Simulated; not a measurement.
Crystal: TlCl.

```
CELL_PARAMETERS angstrom
3.83400 0.00000 0.00000
0.00000 3.83400 0.00000
0.00000 0.00000 3.83400
ATOMIC_POSITIONS crystal
Tl 0.00000 0.00000 0.00000
Cl 0.50000 0.50000 0.50000
```

```yaml
Program: an electronic-structure code
Task: relaxation of cell and atoms
Functional: PBEsol0
Potentials_or_basis: built-in PAW
Cutoff: "420 eV (not typed: the program's choice for these potentials)"
k_mesh: 4 × 4 × 4
Occupations: fermi-dirac, width 0.05 eV
Spin: no spin polarisation
```

At the start: volume 28.18 Å³/atom.

Problem. Where does the relaxation end?

Solution. It ends after 4 steps and the volume is 27.15 Å³/atom (-3.7 %); space group Pm-3m (No. 221, to 0.05 Å).

Step by step:
```tsv
step	energy change (eV)	largest force (eV/Å)	volume (Å³)
1	0.0000	0.0000	56.36
2	-0.0057	0.0000	55.06
3	-0.0066	0.0000	54.29
4	-0.0063	0.0000	54.29
```

Final structure:
```yaml
crystal:
  lattice:
    - [3.78655, 0.00000, 0.00000]
    - [0.00000, 3.78655, 0.00000]
    - [0.00000, 0.00000, 3.78655]
  atoms:
    - { symbol: Tl, position: [0.00000, 0.00000, 0.00000] }
    - { symbol: Cl, position: [0.50000, 0.50000, 0.50000] }
```

Caveat: the plane-wave basis is chosen anew once the cell has moved, so the energies of steps on either side of that aren't comparable; the PAW data sets come from PBE, with cores solved anew for the run's functional, which leaves a small shift of forces and pressure.

Timing: the PBEsol0 cell relaxation behind this (2 atoms in its input) needed 2.2 min (wall time) on 2 threads of Intel Xeon at 2.5 GHz (Skylake/Cascade Lake), with a peak memory of 0.8 GiB. Launch command: `dft run input.yaml --threads 2 --pin off --max-ram 5632MiB --backend cpu --events-out ev --progress --plain --runs-dir out`. The host was shared, and the program was a development build.
